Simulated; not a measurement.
## How fast does O move in AlGaP2?

Theory: DFT PBE, scalar-relativistic, plane waves, PAW. Settings: 420 eV cutoff, 3×3×3 k-mesh, Gaussian smearing of 0.02 eV, no spin polarisation.

Host crystal, relaxed:

```
CELL_PARAMETERS angstrom
3.89608 0.00000 0.00000
0.00000 3.89608 0.00000
0.00000 0.00000 5.50200
ATOMIC_POSITIONS crystal
Al 0.50000 0.50000 0.50000
Ga 0.00000 0.00000 0.00000
P 0.00000 0.50000 0.25116
P 0.50000 0.00000 0.74884
```

In a supercell of 16 host sites, interstitial O hops to an equivalent place, moving 1.05 Å. Climbing-image nudged elastic band at fixed cell; the order of the saddle wasn't checked, and the small cell leaves errors of about a tenth of an eV.

```tsv
image	path (Å)	E − E(0) (eV)
0	0.00	0.000
1	0.86	0.021
2	1.71	0.641
3	2.57	0.021
4	3.43	0.000
```

Problem. What are the barriers forward and back, and what attempt frequency does the shape suggest?

Solution. Forward 0.64 eV, back 0.64 eV, the ends being level. For a sinusoidal profile E_b sin²(πx/l), with the O atom alone moving, ν = (1/l)√(E_b/2m) = 1.3×10¹³ s⁻¹, within an order of magnitude of the customary 10¹³ s⁻¹; a true prefactor needs the vibrations at the minimum and at the saddle.

Problem. With ν = 10¹³ s⁻¹, give the forward jump rate along this one path, the wait 1/k for that jump, the diffusivity D ≈ l²k and the distance √(Dt) covered in an hour at 300, 600 and 1000 K, taking the host as solid throughout.

Solution. k = ν exp(−E_b/k_BT):
| T (K) | k (1/s) | wait (s) | D (cm²/s) | √(Dt) in 1 h (nm) |
| --- | --- | --- | --- | --- |
| 300 | 169 | 5.9×10⁻³ | 1.9×10⁻¹⁴ | 82 |
| 600 | 4.1×10⁷ | 2.4×10⁻⁸ | 4.5×10⁻⁹ | 4.0×10⁴ |
| 1000 | 5.9×10⁹ | 1.7×10⁻¹⁰ | 6.5×10⁻⁷ | 4.8×10⁵ |

D = l²k holds for six equivalent jumps in three dimensions (z l²k/6) and is a scale otherwise. Long-range transport needs a connected net of such jumps, and traps slow it. D is that of an interstitial already there. An error of 0.1 eV in the barrier changes k by a factor of 48 at 300 K and 3.2 at 1000 K.

Cost: 1 run of about 22 core-minutes, on AMD EPYC 7R43 (Zen 3) (shared hosts).